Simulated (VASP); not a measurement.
# WS2 in VASP: further runs

One slab, WS2, is run at these levels: r2SCAN+rVV10; tasks: relaxation of cell and atoms.

All numbers are computed with VASP 6.6.1; they aren't measurements. Logs are shortened: lines on timing, memory, paths and dates and some standing lists are left out, and cuts for length are marked.

### Step 1. Starting point

The cell holds a slab with vacuum, 3 atoms: a = 3.180 Å, b = 3.180 Å, c = 21.125 Å, α = 90.00°, β = 90.00°, γ = 120.00°.

### Step 2. Relaxation of cell and atoms, r2SCAN+rVV10

Contents of INCAR:

```
PREC = Accurate
ENCUT = 600
EDIFF = 1E-6
ISMEAR = 0
SIGMA = 0.03
LREAL = F
LASPH = T
NELM = 120
ALGO = Normal
ISIF = 3
LWAVE = F
LCHARG = F
METAGGA = R2SCAN
LMIXTAU = T
LUSE_VDW = T
IVDW_NL = 2
BPARAM = 11.95
CPARAM = 0.0093
IBRION = 2
NSW = 90
EDIFFG = -0.01
LATTICE_CONSTRAINTS = .TRUE. .TRUE. .FALSE.
```

Contents of KPOINTS:

```
regular mesh
0
Gamma
  12 12 1
```

Contents of POSCAR:

```
WS2
1.0
    3.1800000000      0.0000000000      0.0000000000
   -1.5900000000      2.7539607800      0.0000000000
    0.0000000000      0.0000000000     21.1250000000
S W
2 1
Direct
    0.3333333300      0.6666666700      0.4260355000
    0.3333333300      0.6666666700      0.5739645000
    0.6666666700      0.3333333300      0.5000000000
```

Potentials or basis: VASP PAW PBE potentials, release 64 (S, W_sv).

Command:

```console
cat potpaw_PBE.64/S/POTCAR potpaw_PBE.64/W_sv/POTCAR > POTCAR
mpirun -np 1 vasp_std > vasp.out
```

OUTCAR:

```text
PREC = Accurate
   ENCUT = 600
   EDIFF = 1E-6
   ISMEAR = 0
   LREAL = F
   LASPH = T
   NELM = 120
   ISIF = 3
   METAGGA = R2SCAN
   IVDW_NL = 2
   BPARAM = 11.95
   IBRION = 2
   NSW = 90
   EDIFFG = -0.01

 ion  position               nearest neighbor table
   1  0.333  0.667  0.426-   3 2.41   3 2.41   3 2.41
   2  0.333  0.667  0.574-   3 2.41   3 2.41   3 2.41
   3  0.667  0.333  0.500-   1 2.41   2 2.41   1 2.41   2 2.41   1 2.41   2 2.41

  LATTYP: Found a hexagonal cell.
 ALAT       =     3.1800000000
 C/A-ratio  =     6.6430817610

  Lattice vectors:

 A1 = (   3.1800000000,   0.0000000000,   0.0000000000)
 A2 = (  -1.5900000000,   2.7539607800,   0.0000000000)
 A3 = (   0.0000000000,   0.0000000000,  21.1250000000)

Analysis of symmetry for initial positions (statically):
=====================================================================
 Subroutine PRICEL returns:
 Original cell was already a primitive cell.

 Routine SETGRP: Setting up the symmetry group for a
 hexagonal supercell.

 Subroutine GETGRP returns: Found 12 space group operations
 (whereof 12 operations were pure point group operations)
 out of a pool of 24 trial point group operations.

The static configuration has the point symmetry D_3h.

Analysis of symmetry for dynamics (positions and initial velocities):
=====================================================================
 Subroutine PRICEL returns:
 Original cell was already a primitive cell.

 Routine SETGRP: Setting up the symmetry group for a
 hexagonal supercell.

 Subroutine GETGRP returns: Found 12 space group operations
 (whereof 12 operations were pure point group operations)
 out of a pool of 24 trial point group operations.

The dynamic configuration has the point symmetry D_3h.

 Subroutine INISYM returns: Found 12 space group operations
 (whereof 12 operations are pure point group operations),
 and found     1 'primitive' translations

----------------------------------------------------------------------------------------

                                     Primitive cell

  volume of cell :     185.0042

  direct lattice vectors                    reciprocal lattice vectors
     3.180000000  0.000000000  0.000000000     0.314465409  0.181556689  0.000000000
    -1.590000000  2.753960780  0.000000000     0.000000000  0.363113377  0.000000000
     0.000000000  0.000000000 21.125000000     0.000000000  0.000000000  0.047337278

  length of vectors
     3.180000000  3.179999997 21.125000000     0.363113377  0.363113377  0.047337278

  position of ions in fractional coordinates (direct lattice)
     0.333333330  0.666666670  0.426035500
     0.333333330  0.666666670  0.573964500
     0.666666670  0.333333330  0.500000000

  ion indices of the primitive-cell ions
   primitive index   ion index
                 1           1
                 2           2
                 3           3

----------------------------------------------------------------------------------------

 KPOINTS: regular mesh

Automatic generation of k-mesh.
 Grid dimensions read from file:
 generate k-points for:   12   12    1

 Generating k-lattice:

  Cartesian coordinates                     Fractional coordinates (reciprocal lattice)
     0.026205451  0.015129724  0.000000000     0.083333333  0.000000000  0.000000000
     0.000000000  0.030259448  0.000000000     0.000000000  0.083333333  0.000000000
     0.000000000  0.000000000  0.047337278     0.000000000  0.000000000  1.000000000

  Length of vectors
     0.030259448  0.030259448  0.047337278

  Shift w.r.t. Gamma in fractional coordinates (k-lattice)
     0.000000000  0.000000000  0.000000000

 Subroutine IBZKPT returns following result:
 ===========================================

 Found     19 irreducible k-points:

 Following reciprocal coordinates:
            Coordinates               Weight
  0.000000  0.000000  0.000000      1.000000
  0.083333  0.000000  0.000000      6.000000
  0.166667  0.000000  0.000000      6.000000
  0.250000  0.000000  0.000000      6.000000
  0.333333  0.000000  0.000000      6.000000
  0.416667  0.000000  0.000000      6.000000
[... 11 lines left out ...]
  0.333333  0.250000  0.000000     12.000000
  0.333333  0.333333  0.000000      2.000000
   k-points           NKPTS =     19   k-points in BZ     NKDIM =     19   number of bands    NBANDS=     17
   number of dos      NEDOS =    301   number of ions     NIONS =      3
   total plane-waves  NPLWV = 141120
   dimension x,y,z NGX =    28 NGY =   28 NGZ =  180
   dimension x,y,z NGXF=    56 NGYF=   56 NGZF=  360
   ions per type =               2   1
   NGX,Y,Z   is equivalent  to a cutoff of  14.64, 14.64, 14.17 a.u.
   NGXF,Y,Z  is equivalent  to a cutoff of  29.28, 29.28, 28.33 a.u.
 SYSTEM =  unknown system
   PREC   = accura    normal or accurate (medium, high low for compatibility)
   ISTART =      0    job   : 0-new  1-cont  2-samecut
   ICHARG =      2    charge: 1-file 2-atom 10-const
   ISPIN  =      1    spin polarized calculation?
   LNONCOLLINEAR =      F non collinear calculations
   LSORBIT =      F    spin-orbit coupling
   LASPH  =      T    aspherical Exc in radial PAW
   ENCUT  =  600.0 eV  44.10 Ry    6.64 a.u.   6.35  6.35 42.19*2*pi/ulx,y,z
   NELM   =    120;   NELMIN=  2; NELMDL= -5     # of ELM steps
   EDIFF  = 0.1E-05   stopping-criterion for ELM
   LREAL  =      F    real-space projection
   EDIFFG = -.1E-01   stopping-criterion for IOM
   NSW    =     90    number of steps for IOM
   IBRION =      2    ionic relax: 0-MD 1-quasi-New 2-CG
   NFREE  =      1    steps in history (QN), initial steepest desc. (CG)
   ISIF   =      3    stress and relaxation
   ISYM   =      2    0-nonsym 1-usesym 2-fastsym
   POTIM  = 0.5000    time-step for ionic-motion
   TEBEG  =    0.0;   TEEND  =   0.0 temperature during run
   PSTRESS=    0.0 pullay stress
   NELECT =      26.0000    total number of electrons
   NUPDOWN=      -1.0000    fix difference up-down
   EMIN   =  10.00;   EMAX   =-10.00  energy-range for DOS
   EFERMI =   0.00;   METHOD = LEGACY
   ISMEAR =     0;   SIGMA  =   0.03  broadening in eV -4-tet -1-fermi 0-gaus
   EFERMI_NEDOS =   21; number of points for ismear=-14 and -15
   IALGO  =     38    algorithm
   IMIX   =      4    mixing-type and parameters
     AMIX     =   0.40;   BMIX     =  1.00
     AMIX_MAG =   1.60;   BMIX_MAG =  1.00
  volume/ion in A,a.u.               =      61.67       416.16
  Fermi-wavevector in a.u.,A,eV,Ry     =   0.851149  1.608438  9.856796  0.724454
  Thomas-Fermi vector in A             =   1.967237
   LORBIT       =      0    0 simple, 1 ext, 2 COOP (PROOUT), +10 PAW based schemes
   METAGGA = R2SCAN    functional components
   LHFCALC =     F    Hartree Fock is set to
   AEXX    =    0.0000 exact exchange contribution
   IVDW_NL    =     2    kernel type
   BPARAM     =11.9500
   IVDW    =     0    specifies the selected vdW correction
   LEPSILON=     F    determine dielectric tensor
   LRPA    =     F    only Hartree local field effects (RPA)
 conjugate gradient relaxation of ions
 non-spin polarized calculation
 Gauss-broadening in eV      SIGMA  =   0.03
  energy-cutoff  :      600.00
  volume of cell :      185.00
 maximum number of plane-waves:      6213
 NGX is ok and might be reduce to    28
   NGX = 13   NGY = 13   NGZ = 85

--------------------------------------- Ionic step        1  -------------------------------------------

 number of electron      26.0000000 magnetization

 Free energy of the ion-electron system (eV)
  ---------------------------------------------------
  ext. energy  EPLUGINS =         0.00000000
  ---------------------------------------------------
  free energy    TOTEN  =       -69.39233385 eV

  energy without entropy =      -69.39233385  energy(sigma->0) =      -69.39233385

------------------------ aborting loop because EDIFF is reached ----------------------------------------

  FORCE on cell =-STRESS in cart. coord.  units (eV):
  Direction    XX          YY          ZZ          XY          YZ          ZX
  --------------------------------------------------------------------------------------
  -------------------------------------------------------------------------------------
  Total       -0.2572763     -0.2572763     -0.1272992      0.0000000     -0.0000000      0.0000000
  in kB       -2.2280697     -2.2280697     -1.1024395      0.0000000     -0.0000000      0.0000000
  external PRESSURE =      -1.8528596 kB  Pullay stress =       0.0000000 kB

 VOLUME and BASIS-vectors are now :
 -----------------------------------------------------------------------------
  energy-cutoff  :      600.00
  volume of cell :      185.00
      direct lattice vectors                 reciprocal lattice vectors
     3.180000000  0.000000000  0.000000000     0.314465409  0.181556689  0.000000000
    -1.590000000  2.753960780  0.000000000     0.000000000  0.363113377  0.000000000
     0.000000000  0.000000000 21.125000000     0.000000000  0.000000000  0.047337278

 POSITION                                       TOTAL-FORCE (eV/Angst)
 -----------------------------------------------------------------------------------
     -0.00000      1.83597      9.00000        -0.000000      0.000000      0.034245
     -0.00000      1.83597     12.12500        -0.000000     -0.000000     -0.034245
      1.59000      0.91799     10.56250         0.000000     -0.000000      0.000000
 -----------------------------------------------------------------------------------
    total drift:                               -0.000002      0.000001      0.000000

  FREE ENERGIE OF THE ION-ELECTRON SYSTEM (eV)
  ---------------------------------------------------
  free  energy   TOTEN  =       -69.3923338495 eV
[... 91 lines left out ...]
 VOLUME and BASIS-vectors are now :
 -----------------------------------------------------------------------------
  energy-cutoff  :      600.00
  volume of cell :      184.35
      direct lattice vectors                 reciprocal lattice vectors
     3.174390656  0.000000000  0.000000000     0.315021089  0.181877511  0.000000000
    -1.587195328  2.749102946  0.000000000    -0.000000000  0.363755021  0.000000000
     0.000000000  0.000000000 21.125000000     0.000000000  0.000000000  0.047337278

 POSITION                                       TOTAL-FORCE (eV/Angst)
 -----------------------------------------------------------------------------------
     -0.00000      1.83274      9.00070         0.000000      0.000000     -0.020081
     -0.00000      1.83274     12.12430        -0.000000      0.000000      0.020081
      1.58720      0.91637     10.56250         0.000000      0.000000      0.000000
 -----------------------------------------------------------------------------------
    total drift:                               -0.000002      0.000001      0.000000

  FREE ENERGIE OF THE ION-ELECTRON SYSTEM (eV)
  ---------------------------------------------------
  free  energy   TOTEN  =       -69.3928184812 eV

  energy  without entropy=      -69.3928184812  energy(sigma->0) =      -69.39281848

--------------------------------------- Ionic step        5  -------------------------------------------

 number of electron      26.0000000 magnetization

 Free energy of the ion-electron system (eV)
  ---------------------------------------------------
  ext. energy  EPLUGINS =         0.00000000
  ---------------------------------------------------
  free energy    TOTEN  =       -69.39285266 eV

  energy without entropy =      -69.39285266  energy(sigma->0) =      -69.39285266

 E-fermi :  -2.0646     XC(G=0):  -3.7349

 val. band max:       -2.2835587616   @ k =   0.3333   0.3333   0.0000
 cond. band min:      -0.3194367687   @ k =   0.3333   0.3333   0.0000
 fundamental gap:      1.9641219929
 Fermi energy:        -2.0646450042

 k-point     1 :       0.0000    0.0000    0.0000
  band No.  band energies     occupation
      1     -78.2184      2.00000
      2     -41.8134      2.00000
      3     -41.6497      2.00000
      4     -41.6497      2.00000
      5     -17.7863      2.00000
      6     -16.0508      2.00000
[... 9 lines left out ...]
     16       0.9767      0.00000
     17       0.9767      0.00000

 k-point     2 :       0.0833    0.0000    0.0000
  band No.  band energies     occupation
      1     -78.2171      2.00000
      2     -41.8088      2.00000
      3     -41.6749      2.00000
      4     -41.6555      2.00000
      5     -17.6659      2.00000
      6     -16.0076      2.00000
[... 9 lines left out ...]
     16       0.8684      0.00000
     17       1.0507      0.00000
[... 351 lines left out ...]
 VOLUME and BASIS-vectors are now :
 -----------------------------------------------------------------------------
  energy-cutoff  :      600.00
  volume of cell :      184.28
      direct lattice vectors                 reciprocal lattice vectors
     3.173794334  0.000000000  0.000000000     0.315080278  0.181911683  0.000000000
    -1.586897167  2.748586516  0.000000000    -0.000000000  0.363823367  0.000000000
     0.000000000  0.000000000 21.125000000     0.000000000  0.000000000  0.047337278

 POSITION                                       TOTAL-FORCE (eV/Angst)
 -----------------------------------------------------------------------------------
     -0.00000      1.83239      8.99985        -0.000000      0.000000     -0.006925
     -0.00000      1.83239     12.12515        -0.000000      0.000000      0.006925
      1.58690      0.91620     10.56250         0.000000      0.000000      0.000000
 -----------------------------------------------------------------------------------
    total drift:                               -0.000001      0.000001      0.000000

  FREE ENERGIE OF THE ION-ELECTRON SYSTEM (eV)
  ---------------------------------------------------
  free  energy   TOTEN  =       -69.3928526589 eV

  energy  without entropy=      -69.3928526589  energy(sigma->0) =      -69.39285266

 reached required accuracy - stopping structural energy minimisation
```

It took 2.2 h on 1 thread of Intel Xeon Platinum 8375C at 2.90GHz (Ice Lake), shared host; peak memory 0.96 GiB.

What came out:

```yaml
Free_energy: -69.3929 eV
Relaxed_volume: 61.43 Å³/atom
Relaxed_cell: a = 3.174 Å, b = 3.174 Å, c = 21.125 Å, α = 90.00°, β = 90.00°, γ = 120.00°
Space_group_after_relaxing_to_0.05_Å: P-6m2 (No. 187)
Energy_gained_by_relaxing: 0.2 meV/atom
Ionic_steps: 5
Largest_force_after_relaxing: 0.007 eV/Å
Band_gap_on_the_k_mesh: 1.96 eV, direct
```

Forces on the atoms (eV/Å):
```
S    0.000  0.000 -0.007
S    0.000  0.000  0.007
W    0.000  0.000  0.000
```

Step by step:
| step | energy change (eV) | largest force (eV/Å) | pressure (GPa) | volume (Å³) |
| --- | --- | --- | --- | --- |
| 1 | 0.0000 | 0.0342 | -0.19 | 185.00 |
| 2 | 0.0004 | 0.0952 | 0.27 | 183.48 |
| 3 | -0.0005 | 0.0215 | 0.01 | 184.34 |
| 4 | -0.0005 | 0.0201 | 0.01 | 184.35 |
| 5 | -0.0005 | 0.0069 | 0.00 | 184.28 |

Final structure:
```yaml
crystal:
  lattice:
    - [3.17379, 0.00000, 0.00000]
    - [-1.58690, 2.74859, 0.00000]
    - [0.00000, 0.00000, 21.12500]
  atoms:
    - { symbol: S, position: [0.33333, 0.66667, 0.42603] }
    - { symbol: S, position: [0.33333, 0.66667, 0.57397] }
    - { symbol: W, position: [0.66667, 0.33333, 0.50000] }
```

Levels at points of the mesh, in eV from the valence-band top:
| k point | band 10 | band 11 | band 12 | band 13 | band 14 | band 15 | band 16 | band 17 |
| --- | --- | --- | --- | --- | --- | --- | --- | --- |
| (0.00, 0.00, 0.00) | -2.25 | -1.74 | -1.74 | -0.02 | 3.11 | 3.11 | 3.26 | 3.26 |
| (0.50, 0.00, 0.00) | -3.61 | -2.27 | -1.39 | -0.98 | 3.06 | 3.51 | 4.42 | 5.03 |

Caveat: the PAW data sets were made with another functional, which shifts forces and pressure a little; spin-orbit coupling is left out, which moves the levels of the heavy elements.

### Step 3. Relaxation of cell and atoms, r2SCAN+rVV10

This run uses another cell than the first one, of 61.43 Å³/atom, 0.996 times its volume.

Edit INCAR of step 2 so:

```diff
@@ -2,3 +2,3 @@
 ENCUT = 600
-EDIFF = 1E-6
+EDIFF = 1E-7
 ISMEAR = 0
@@ -20,3 +20,3 @@
 NSW = 90
-EDIFFG = -0.01
+EDIFFG = -0.005
 LATTICE_CONSTRAINTS = .TRUE. .TRUE. .FALSE.
```

KPOINTS is that of step 2.

Contents of POSCAR:

```
WS2                                     
1.0
    3.1737943345      0.0000000000      0.0000000000
   -1.5868971672      2.7485865160      0.0000000000
    0.0000000000      0.0000000000     21.1250000000
  S               W             
     2     1
Direct
     0.3333333300000021    0.6666666699999979    0.4260286071357877
     0.3333333300000021    0.6666666699999979    0.5739713928642124
     0.6666666699999979    0.3333333300000021    0.5000000000000000
```

Potentials or basis: VASP PAW PBE potentials, release 64 (S, W_sv).

Command:

```console
cat potpaw_PBE.64/S/POTCAR potpaw_PBE.64/W_sv/POTCAR > POTCAR
mpirun -np 1 vasp_std > vasp.out
```

Run time: 1.7 h. Hardware: 1 thread of Intel Xeon Platinum 8375C at 2.90GHz (Ice Lake), shared host; peak memory 0.94 GiB.

It converged, with:

```
Free energy                            : -69.3928 eV
Relaxed volume                         : 61.41 Å³/atom
Relaxed cell                           : a = 3.173 Å, b = 3.173 Å, c = 21.125 Å, α = 90.00°, β = 90.00°, γ = 120.00°
Space group after relaxing (to 0.05 Å) : P-6m2 (No. 187)
Energy gained by relaxing              : 0.0 meV/atom
Ionic steps                            : 2
Band gap on the k mesh                 : 1.97 eV, direct
```

Forces on the atoms (eV/Å):
```
S    0.000  0.000 -0.002
S    0.000  0.000  0.002
W    0.000  0.000  0.000
```

Final structure:
```
CELL_PARAMETERS angstrom
3.17346 0.00000 0.00000
-1.58673 2.74830 0.00000
0.00000 0.00000 21.12500
ATOMIC_POSITIONS crystal
S 0.33333 0.66667 0.42601
S 0.33333 0.66667 0.57399
W 0.66667 0.33333 0.50000
```

Levels at points of the mesh, in eV from the valence-band top:
| k point | band 11 | band 12 | band 13 | band 14 | band 15 | band 16 |
| --- | --- | --- | --- | --- | --- | --- |
| (0.00, 0.00, 0.00) | -1.74 | -1.74 | -0.02 | 3.11 | 3.11 | 3.26 |
| (0.50, 0.00, 0.00) | -2.28 | -1.39 | -0.98 | 3.06 | 3.51 | 4.42 |

Caveat: the PAW data sets were made with another functional, which shifts forces and pressure a little; spin-orbit coupling is left out, which moves the levels of the heavy elements. r2SCAN opens gaps a little over a GGA but as a rule still falls short of measured ones.
